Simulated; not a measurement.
# Ca3SbN: competing structures

Method: DFT PBE, scalar-relativistic, plane waves, PAW. All cells share a 420 eV cutoff and Γ-centred k meshes spaced at most 0.3 Å⁻¹ (0.19 for metals, 2π included).

These are static lattice energies at zero pressure. The comparison covers the computed candidates alone. The k mesh leaves about 4 meV/atom of noise in metals. Spin–orbit coupling is left out. No run is spin-polarised.

```
#                         started from      space group  atoms  V (Å³/atom)  ΔE (meV/atom)  gap on mesh (eV)
1  tetragonal perovskite type, changed  Pm-3m (No. 221)      5         23.1              0              0.43
2                        database cell  Pm-3m (No. 221)      5         38.0           1687              0.00
```

The lowest structure: Space group Pm-3m (No. 221), cubic, a = 4.867 Å. Ca has 2 N at 2.43 Å; around Sb lie 12 Ca at 3.44 Å; N has 6 Ca at 2.43 Å. Its energy against the elements is -1.095 eV/atom. Energies over the elements count from the lowest elemental structures computed at the same level (N₂ as a molecule), with no empirical corrections.

```
Ca Sb N
1.0
     4.86743    0.00000    0.00000
     0.00000    4.86743    0.00000
     0.00000    0.00000    4.86743
Ca Sb N
3 1 1
Direct
  0.50000 0.50000 0.00000
  0.00000 0.50000 0.50000
  0.50000 0.00000 0.50000
  0.00000 0.00000 0.00000
  0.50000 0.50000 0.50000
```

The second: Space group Pm-3m (No. 221), cubic, a = 5.747 Å. Ca has 2 Sb at 2.87 Å; Sb has 6 Ca at 2.87 Å; N has 12 Ca at 4.06 Å.

Time and hardware: 9 of the runs behind this took 4 s to 3.5 min of wall time each (median 21 s), on one thread of various Arm Neoverse and Intel Xeon processors (where recorded). Of these: PBE cell relaxation (5 runs), 10 s to 3.5 min each; PBE relaxation (2 atoms), 25 s. The times give a sense of scale, and aren't a controlled comparison. Some hosts were shared, and the program was a development build.
